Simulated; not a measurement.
# Ga₂Cu: projected DOS by orbital

```yaml
crystal:
  lattice:
    - [2.83000, 0.00000, 0.00000]
    - [0.00000, 2.83000, 0.00000]
    - [0.00000, 0.00000, 5.83900]
  atoms:
    - { symbol: Ga, position: [0.50000, 0.50000, 0.29500] }
    - { symbol: Ga, position: [0.50000, 0.50000, 0.70500] }
    - { symbol: Cu, position: [0.00000, 0.00000, 0.00000] }
```

Atoms are numbered in the order listed.

The cell is COD entry 1524302, as deposited and not checked against the literature; nothing was relaxed.

All numbers below come from DFT, PBE, all-electron LAPW, scalar-relativistic.

Numerical set-up: a Γ-centred 14×14×7 k mesh, Fermi–Dirac smearing of 0.08 eV, basis error target 1 meV/atom, no spin polarisation.

States per eV for one atom of each kind, in 0.4 eV bins named by their centres, from the Fermi level, projected on a minimal set of Löwdin-orthogonalised atomic shells; orbitals are real harmonics on the Cartesian axes, equal curves share a column, and empty bins are left out, as is all above 4.0 eV, near the top of the computed bands.

Cu3 3d:

```
# E all dz2 dxz=dyz dx2-y2 dxy
-9.1 0.01 0.00 0.00 0.00 0.00
-8.7 0.01 0.00 0.00 0.00 0.00
-8.3 0.02 0.00 0.01 0.00 0.00
-7.9 0.02 0.00 0.01 0.00 0.00
-7.5 0.04 0.00 0.02 0.00 0.01
-7.1 0.07 0.00 0.03 0.00 0.01
-6.7 0.09 0.00 0.03 0.00 0.02
-6.3 0.13 0.00 0.05 0.00 0.04
-5.9 0.24 0.01 0.07 0.01 0.07
-5.5 0.39 0.02 0.10 0.02 0.15
-5.1 0.49 0.05 0.12 0.05 0.15
-4.7 0.52 0.11 0.12 0.12 0.05
-4.3 1.24 0.29 0.27 0.27 0.14
-3.9 5.26 0.98 0.84 2.09 0.50
-3.5 5.64 1.72 1.23 0.77 0.70
-3.1 6.76 1.16 1.28 0.50 2.55
-2.7 1.17 0.14 0.22 0.31 0.28
-2.3 0.69 0.14 0.13 0.22 0.07
-1.9 0.51 0.11 0.08 0.21 0.03
-1.5 0.36 0.08 0.05 0.15 0.02
-1.1 0.23 0.05 0.04 0.08 0.02
-0.7 0.15 0.03 0.03 0.05 0.01
-0.3 0.12 0.02 0.03 0.03 0.01
0.1 0.11 0.01 0.03 0.02 0.01
0.5 0.09 0.01 0.03 0.02 0.01
0.9 0.07 0.01 0.02 0.01 0.00
1.3 0.08 0.01 0.03 0.01 0.01
1.7 0.08 0.01 0.03 0.01 0.01
2.1 0.06 0.01 0.02 0.01 0.01
2.5 0.05 0.01 0.01 0.00 0.02
2.9 0.04 0.01 0.01 0.00 0.01
3.3 0.03 0.01 0.01 0.00 0.01
3.7 0.03 0.00 0.01 0.00 0.01
```

Ga1 4p:

```
# E all pz px=py
-11.1 0.01 0.00 0.00
-10.7 0.03 0.01 0.01
-10.3 0.06 0.02 0.02
-9.9 0.07 0.02 0.02
-9.5 0.08 0.03 0.03
-9.1 0.10 0.03 0.03
-8.7 0.11 0.04 0.04
-8.3 0.12 0.04 0.04
-7.9 0.13 0.05 0.04
-7.5 0.14 0.05 0.05
-7.1 0.15 0.06 0.05
-6.7 0.14 0.05 0.04
-6.3 0.14 0.05 0.04
-5.9 0.16 0.07 0.05
-5.5 0.17 0.08 0.04
-5.1 0.16 0.07 0.04
-4.7 0.17 0.07 0.05
-4.3 0.24 0.09 0.07
-3.9 0.41 0.12 0.14
-3.5 0.26 0.10 0.08
-3.1 0.24 0.14 0.05
-2.7 0.25 0.13 0.06
-2.3 0.30 0.12 0.09
-1.9 0.37 0.11 0.13
-1.5 0.38 0.12 0.13
-1.1 0.40 0.13 0.14
-0.7 0.32 0.11 0.11
-0.3 0.27 0.08 0.10
0.1 0.27 0.06 0.10
0.5 0.23 0.05 0.09
0.9 0.20 0.05 0.07
1.3 0.26 0.07 0.10
1.7 0.33 0.10 0.11
2.1 0.29 0.09 0.10
2.5 0.29 0.10 0.09
2.9 0.30 0.10 0.10
3.3 0.32 0.10 0.11
3.7 0.33 0.10 0.12
```

Ga1 4s:

```
# E all
-11.1 0.03
-10.7 0.06
-10.3 0.08
-9.9 0.08
-9.5 0.10
-9.1 0.11
-8.7 0.12
-8.3 0.14
-7.9 0.16
-7.5 0.21
-7.1 0.24
-6.7 0.18
-6.3 0.16
-5.9 0.16
-5.5 0.14
-5.1 0.10
-4.7 0.06
-4.3 0.05
-3.9 0.04
-3.5 0.05
-3.1 0.09
-2.7 0.08
-2.3 0.07
-1.9 0.07
-1.5 0.07
-1.1 0.07
-0.7 0.05
-0.3 0.06
0.1 0.08
0.5 0.09
0.9 0.09
1.3 0.12
1.7 0.16
2.1 0.13
2.5 0.12
2.9 0.12
3.3 0.11
3.7 0.11
```

Cu3 4s:

```
# E all
-11.1 0.03
-10.7 0.05
-10.3 0.06
-9.9 0.05
-9.5 0.05
-9.1 0.06
-8.7 0.06
-8.3 0.05
-7.9 0.05
-7.5 0.05
-7.1 0.04
-6.7 0.04
-6.3 0.03
-5.9 0.04
-5.5 0.04
-5.1 0.05
-4.7 0.06
-4.3 0.07
-3.9 0.07
-3.5 0.03
-3.1 0.04
-2.7 0.04
-2.3 0.05
-1.9 0.06
-1.5 0.05
-1.1 0.04
-0.7 0.03
-0.3 0.02
0.1 0.02
0.5 0.02
0.9 0.03
1.3 0.05
1.7 0.07
2.1 0.08
2.5 0.12
2.9 0.17
3.3 0.21
3.7 0.23
```

Run time: the run behind this (3 atoms in its input) needed 2 min on one thread of Arm Neoverse V2. Launch command: `dft run input.yaml --threads 1 --pin off --max-ram 3072MiB --backend cpu --events-out ev --progress --plain --runs-dir out`. The host was shared, so the time is rough. The program was a development build.
